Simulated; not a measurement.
What DFT gives for K$_{2}$AgSb

```
K Ag Sb
1.0
     5.23386    4.15600    0.00000
     5.23386   -4.15600    0.00000
     0.00000    0.00000   -6.29667
K Ag Sb
4 2 2
Cartesian
  8.6704 -1.2144 -4.7855
  1.7973 1.2144 -1.6371
  8.6704 1.2144 -1.5112
  1.7973 -1.2144 -4.6595
  5.2579 0.0000 0.0000
  5.2098 0.0000 -3.1483
  5.2339 -2.1861 -4.7225
  5.2339 2.1861 -1.5742
```

Single point with PBE, no spin polarisation. Cutoff 420 eV, PAW datasets, 4×4×4 Γ-centred k mesh, fermi-dirac filling (width 0.1 eV).

Task: Give the Bader charges.

Result: Bader charges in e: K +0.72, Ag -0.38, Sb -1.07. In the mean K gives up most and Sb takes most.

Task: Where is the largest force?

Result: The largest is on Sb7 (and as large on other atoms): 0.22 eV/Å, components (0.00, -0.22, 0.00). It makes 144° with the line to a nearest neighbour, Ag5 at 2.69 Å, pointing away from it.

Task: Metal or insulator? Give the gap.

Result: The gap is 1.16 eV, indirect (the least direct gap found is 1.37 eV).

Task: What does the stress say?

Result: The pressure is 0.8 GPa (compression positive), so with the atoms held at these fractions the cell would first expand.

Task: What is the formation energy?

Result: -0.41 eV an atom against the elements' usual phases (free molecules for gases, crystals otherwise, with no correction for O₂ or N₂), so it is bound against them; other compounds may still compete. Relaxing would lower it.

Task: Describe some of the short contacts.

Result: Ag–Sb at 2.69 Å: least valence density 0.38 e/Å³ and ELF 0.41 there. Ag–Ag at 3.15 Å: least valence density 0.16 e/Å³ and ELF 0.17 there. K–Sb at 3.57 Å: least valence density 0.07 e/Å³ and ELF 0.06 there, a closed-shell (ionic or weak) contact. Both are smooth PAW fields, read partly inside the augmentation spheres.

Origin: a database entry at a rescaled volume. Caveats: no spin-orbit coupling, which can shift this gap by tenths of an eV.

Cost: the run behind this (8 atoms in its input) took 81 s of wall time on one thread (processor not recorded). The program was a development build.
